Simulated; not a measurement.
W₂B

**The experiment.** The Crystallography Open Database holds a cell as deposited of tetragonal W2B (space group I4/mcm), temperature not stated (1972, doi:10.1016/0022-5088(72)90028-8): a, c = 5.568, 4.744 Å, 12.26 Å³/atom.

The computed numbers are results of r²SCAN, scalar-relativistic (no spin polarisation) in a plane-wave PAW code at 500 eV, Γ-centred 8×8×8 mesh, 0.05 eV Gaussian smearing; PAW files: the program's generated set soft_2.

```
B W
1.0
    -2.78293    2.78293    2.37568
     2.78293   -2.78293    2.37568
     2.78293    2.78293   -2.37568
B W
2 4
Cartesian
  0.0000 0.0000 1.1878
  0.0000 0.0000 3.5635
  0.9474 3.7303 0.0000
  1.8356 0.9474 0.0000
  1.8356 -0.9474 2.3757
  0.9474 1.8356 2.3757
```

The chain of runs began from a cell as deposited in COD, expanded in volume.

The cell above was scaled in volume, and shape and atoms were relaxed at each volume within its symmetry. Energies are counted from the cell above.

The cell is relaxed to zero pressure at this level.

| V (Å³/atom) | ΔE (meV/atom) | P from the stress (GPa) |
| --- | --- | --- |
| 11.775 | 22.86 | 15.40 |
| 12.021 | 5.54 | 7.32 |
| 12.266 | 0.00 | 0.01 |
| 12.511 | 5.09 | -6.59 |
| 12.757 | 19.80 | -12.53 |
| 13.125 | 57.77 | -20.35 |

Problem. Do the energies and the pressures agree? Compare −ΔE/ΔV between neighbouring points (1 meV/Å³ = 0.1602 GPa) with the mean of their pressures.

Solution. 
| interval (Å³/atom) | −ΔE/ΔV (GPa) | mean P (GPa) |
| --- | --- | --- |
| 11.78 to 12.02 | 11.3 | 11.4 |
| 12.02 to 12.27 | 3.6 | 3.7 |
| 12.27 to 12.51 | -3.3 | -3.3 |
| 12.51 to 12.76 | -9.6 | -9.6 |
| 12.76 to 13.12 | -16.5 | -16.4 |
They differ by 0.09 GPa at most.

Problem. What do the two routes give for V0, B0 and B0′?

Solution. A third-order Birch–Murnaghan fit of the energies: V0 = 12.27 Å³/atom, B0 = 347 GPa, B0′ = 4.2. A polynomial of P in ln V, with B = −dP/d ln V at P = 0: V0 = 12.27 Å³/atom, B0 = 347 GPa, B0′ = 4.1.

B0·V0 = 346.8 GPa × 12.27 Å³ = 26.55 eV/atom sets the scale: near the minimum ΔE ≈ ½ B0 V0 x², with x = V/V0 − 1, and a pressure of 3.5 GPa squeezes the volume by about 1 %. At the ends of the curve: x = −4.0 % predicts 21.3 meV/atom and the run gives 22.9; x = +7.0 % predicts 64.9 meV/atom and the run gives 57.8. The lopsidedness is anharmonic: atoms resist being pushed together more than being pulled apart.

**Against experiment.** r²SCAN gives 5.566, 4.751 Å and 12.27 Å³/atom, +0.1 % in volume (+0.0 % in length) from the database's cell. Agreement this close is partly luck: the calculation is for a static lattice, the crystal has zero-point motion and thermal expansion.

Scalar-relativistic only: spin–orbit splittings of the heavy atoms' levels are missing. The run is a metal.

W₂B comes out as a very stiff metal, with a bulk modulus of 347 GPa from the energies and the same value from the stresses. That match shows the equation of state is internally consistent, but it doesn't test the functional; the cell comparison does that, and only for the equilibrium geometry.

The stiffness probably has two sources: tungsten's roughly half-filled 5d band, which fills mainly bonding states and gives strong metal–metal cohesion, and covalent mixing of W 5d with B 2p states. A boron network is not the explanation. Neighbouring boron atoms along c are half a lattice parameter apart, well beyond a normal B–B single bond, so boron acts mostly through its bonds to tungsten. Compression raises the Pauli repulsion between filled shells steeply, while expansion weakens the orbital overlap, hence the softer response on the expanded side.

High incompressibility shouldn't be read as high hardness, which depends on resistance to shear and on dislocation motion, neither of which a volume scan probes.

Wall-clock times with 6 atoms in the input, where recorded: r2SCAN fixed-volume relaxation (5 runs), 20 to 24 s each; r2SCAN single point, 39 s. They ran on 4 threads of Arm Neoverse V2. Launch command: `dft run input.yaml --threads 4 --pin off --max-ram 7168MiB --backend cpu --events-out ev --progress --plain --runs-dir out`. This isn't a like-for-like benchmark. The hosts were shared, so the times are rough. The program was a development build.
